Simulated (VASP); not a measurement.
# Co (P-3m1) in VASP: a series of runs, part 2 of 2

VASP 6.6.1. Earlier steps stand in the parts before.

## Step 3: Single point, LDA, collinear spin, ferromagnetic start

Input file INCAR:

```
PREC = Accurate
ENCUT = 900
EDIFF = 1E-8
ISMEAR = -1
SIGMA = 0.05
LREAL = False
LASPH = True
NELM = 100
ALGO = Normal
ISIF = 2
LWAVE = False
LCHARG = False
ISPIN = 2
MAGMOM = 2 2
LORBIT = 11
LMAXMIX = 4
GGA = CA
NBANDS = 20
ADDGRID = False
```

Input file KPOINTS:

```
Automatic mesh
0
Gamma
  22 22 12
```

Input file POSCAR:

```
Co
1.0
    2.4873648738      0.0000000000      0.0000000000
   -1.2436824369      2.1541211692      0.0000000000
    0.0000000000      0.0000000000      4.0632895034
Co
2
Direct
    0.3275520000      0.6759820000      0.7288160000
    0.6891290000      0.3188900000      0.2643300000
```

Potentials or basis: VASP PAW LDA potentials, release 64 (Co).

Launch:

```bash
> cat potpaw_LDA.64/Co/POTCAR > POTCAR
> mpirun -np 1 vasp_std > vasp.out
```

OUTCAR:

```text
PREC = Accurate
   ENCUT = 900
   EDIFF = 1E-8
   ISMEAR = -1
   LREAL = False
   LASPH = True
   NELM = 100
   ISIF = 2
   ISPIN = 2
   LORBIT = 11
   GGA = CA

 ion  position               nearest neighbor table
   1  0.328  0.676  0.729-   2 2.34   2 2.34   2 2.44   2 2.58   2 2.58   2 2.67
   2  0.689  0.319  0.264-   1 2.34   1 2.34   1 2.44   1 2.58   1 2.58   1 2.67

  LATTYP: Found a hexagonal cell.
 ALAT       =     2.4873648738
 C/A-ratio  =     1.6335719565

  Lattice vectors:

 A1 = (   2.4873648738,   0.0000000000,   0.0000000000)
 A2 = (  -1.2436824369,   2.1541211692,   0.0000000000)
 A3 = (   0.0000000000,   0.0000000000,   4.0632895034)

Analysis of symmetry for initial positions (statically):
=====================================================================
 Subroutine PRICEL returns:
 Original cell was already a primitive cell.

 Routine SETGRP: Setting up the symmetry group for a
 hexagonal supercell.
[... 754 lines left out ...]
      2       5.6577      1.00000
      3       8.6432      1.00000
      4       8.7715      1.00000
      5       8.8711      1.00000
      6       9.0964      1.00000
[... 541 lines left out ...]
     19      33.3526      0.00000
     20      36.3829      0.00000

 [... further k-points ...]

------------------------ aborting loop because EDIFF is reached ----------------------------------------

  FORCE on cell =-STRESS in cart. coord.  units (eV):
  Direction    XX          YY          ZZ          XY          YZ          ZX
  --------------------------------------------------------------------------------------
  -------------------------------------------------------------------------------------
  Total       -2.3337985     -2.0923543     -2.1411536      0.2325955     -0.1021837      0.2054701
  in kB     -171.7459675   -153.9779119   -157.5690828     17.1168784     -7.5197771     15.1206988
  external PRESSURE =    -161.0976541 kB  Pullay stress =       0.0000000 kB

 VOLUME and BASIS-vectors are now :
 -----------------------------------------------------------------------------
  energy-cutoff  :      900.00
  volume of cell :       21.77
      direct lattice vectors                 reciprocal lattice vectors
     2.487364874  0.000000000  0.000000000     0.402031889  0.232113220  0.000000000
    -1.243682437  2.154121169  0.000000000     0.000000000  0.464226439  0.000000000
     0.000000000  0.000000000  4.063289503     0.000000000  0.000000000  0.246106018

 POSITION                                       TOTAL-FORCE (eV/Angst)
 -----------------------------------------------------------------------------------
     -0.02597      1.45615      2.96139         0.249117     -0.126211      0.875341
      1.31752      0.68693      1.07405        -0.249117      0.126211     -0.875341
 -----------------------------------------------------------------------------------
    total drift:                                0.000000      0.000001     -0.000014

  FREE ENERGIE OF THE ION-ELECTRON SYSTEM (eV)
  ---------------------------------------------------
  free  energy   TOTEN  =       -16.0639322035 eV

  energy  without entropy=      -16.0491480782  energy(sigma->0) =      -16.05654014

 total charge

# of ion       s       p       d       tot
------------------------------------------
    1        0.493   0.520   7.287   8.300
    2        0.493   0.520   7.287   8.300
--------------------------------------------------
tot          0.986   1.039  14.574  16.599

 magnetization (x)

# of ion       s       p       d       tot
------------------------------------------
    1       -0.012  -0.038   1.626   1.576
    2       -0.012  -0.038   1.626   1.576
--------------------------------------------------
tot         -0.024  -0.075   3.252   3.153
```

stdout:

```text
POSCAR found type information on POSCAR Co
 POSCAR found :  1 types and       2 ions
 scaLAPACK will be used
 LDA part: xc-table for (Slater(with rela. corr.)+CA(PZ))
 , standard interpolation
 POSCAR, INCAR and KPOINTS ok, starting setup
 FFT: planning ... GRIDC
 FFT: planning ... GRID_SOFT
 FFT: planning ... GRID
 WAVECAR not read
 entering main loop
```

Hardware: 1 thread of Intel Xeon 6975P-C (Granite Rapids), shared host.

Results:

```
Free energy                                           : -16.0639 eV
Pressure                                              : -16.1 GPa
Largest force                                         : 0.919 eV/Å
Band gap on the k mesh                                : none (metal or under the smearing width)
Net moment                                            : 3.15 μB per cell
Site moments                                          : Co +1.58 μB
Valence electrons inside the program's atomic spheres : Co 8.30
```

Forces in eV/Å, atoms in the order of the input:
```
Co   0.249 -0.126  0.875
Co  -0.249  0.126 -0.875
```

## Step 4: Single point, LDA, collinear spin, ferromagnetic start

Changes to INCAR since step 3:

```diff
@@ -1,6 +1,6 @@
 PREC = Accurate
-ENCUT = 900
-EDIFF = 1E-8
+ENCUT = 220
+EDIFF = 1E-6
 ISMEAR = -1
-SIGMA = 0.05
+SIGMA = 0.1
 LREAL = False
```

Input file KPOINTS:

```
Automatic mesh
0
Gamma
  4 4 2
```

Input file POSCAR:

```
Co
1.0
    2.4873648738      0.0000000000      0.0000000000
   -1.2436824369      2.1541211692      0.0000000000
    0.0000000000      0.0000000000      4.0632895034
Co
2
Direct
    0.3333333333      0.6666666667      0.7401390000
    0.6666666667      0.3333333333      0.2598610000
```

Launch:

```bash
> cat potpaw_LDA.64/Co/POTCAR > POTCAR
> mpirun -np 1 vasp_std > vasp.out
```

The run converged, but a check on its numbers failed (symmetry, net force, bounds or a known fault of this set-up), so they aren't taken as properties of the crystal.

Caveat: the k mesh is coarse (spacing up to 0.77 Å⁻¹), so the values aren't converged; the cutoff lies under the usual one of these potentials, so the numbers hold a large basis-set error; the pressure on the cell as given is tens of GPa.
